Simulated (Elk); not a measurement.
**Bands of Cd**

```
Cd
1.0
     0.00000    2.21815    2.21815
     2.21815    0.00000    2.21815
     2.21815    2.21815    0.00000
Cd
1
Direct
  0.00000 0.00000 0.00000
```

Conventional cell: a = 4.436 Å, b = 4.436 Å, c = 4.436 Å, α = 90.00°, β = 90.00°, γ = 90.00°. Cd (atom 1) has 12 Cd at 3.14 Å as nearest neighbours.

Structure from Materials Project entry mp-1096861 (possibly hypothetical), not relaxed further.

All numbers below come from Elk 11.2.3 with local patches, DFT, PBE, all-electron APW+lo, Dirac cores, scalar-relativistic bands.

Settings: a Γ-centred 13×13×13 k mesh, Fermi–Dirac smearing of 0.0272 eV, R·Kmax = 8 on the mean sphere radius, lmax = 10, no spin polarisation; no run of a second program bears this one out, and levels, gaps and moments can depend on Elk's basis and start.

Points in fractions of the reciprocal vectors of this cell: Γ (0, 0, 0), X (0.5, 0, 0.5), U (0.625, 0.25, 0.625), K (0.375, 0.375, 0.75), L (0.5, 0.5, 0.5), W (0.5, 0.25, 0.75). The path joins them by straight lines in the order Γ–X–U–K–Γ–L–W–X; legs that retrace an earlier one aren't tabulated. Energies are in eV from the Fermi level.

Task: List the levels at U between -8 and 6 eV.

Result: 0.80, 1.14, 2.41.

Task: List the levels at X between -8 and 6 eV.

Result: -0.79, 1.43.

Task: List the levels at W between -8 and 6 eV.

Result: 2.06, 2.10 (×2), 3.83.

Task: What is the band gap?

Result: none: bands cross the Fermi level, a metal.

The Elk run behind this took 41 s on one thread of Arm Neoverse N1. The command was `OMP_NUM_THREADS=1 elk`. The host was shared, so the time is rough.
